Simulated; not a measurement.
A plane-wave DFT run (scalar-relativistic PAW potentials unless the input names others): input and command.

```yaml
crystal:
  lattice:
    - [0.0, 2.9940459929, 2.9940459929]
    - [2.9940459929, 0.0, 2.9940459929]
    - [2.9940459929, 2.9940459929, 0.0]
  atoms:
    - { symbol: In, position: [0.0, 0.0, 0.0], spin: 2.0 }
    - { symbol: As, position: [0.75, 0.75, 0.75] }
basis:
  ecutwfc: 420
kpoints:
  mp_grid: { grid: [12, 12, 12] }
hamiltonian:
  xc: pbe
scf:
  occupations: { method: fermi_dirac, width: 0.15 }
  max_iter: 50
output:
  forces: true
  eigenvalues: true
  stress: true
```

```bash
dft run input.yaml --threads 1 --pin off --max-ram 3072MiB --backend cpu --events-out ev --progress --plain --runs-dir out
```

**Question.** What will the program do with this input?

**Answer.** The program refuses it, because of a moment without spin polarisation (crystal.atoms[0].spin: not typed → 2.0). Without that key it is accepted.

Abridged log:
```
Error: inconsistent input (magnetization.spin_polarized): false but per-atom `spin:`, `per_species`, `initial_magnetization`, `magnetic_field`, or `spin_locking` is set
```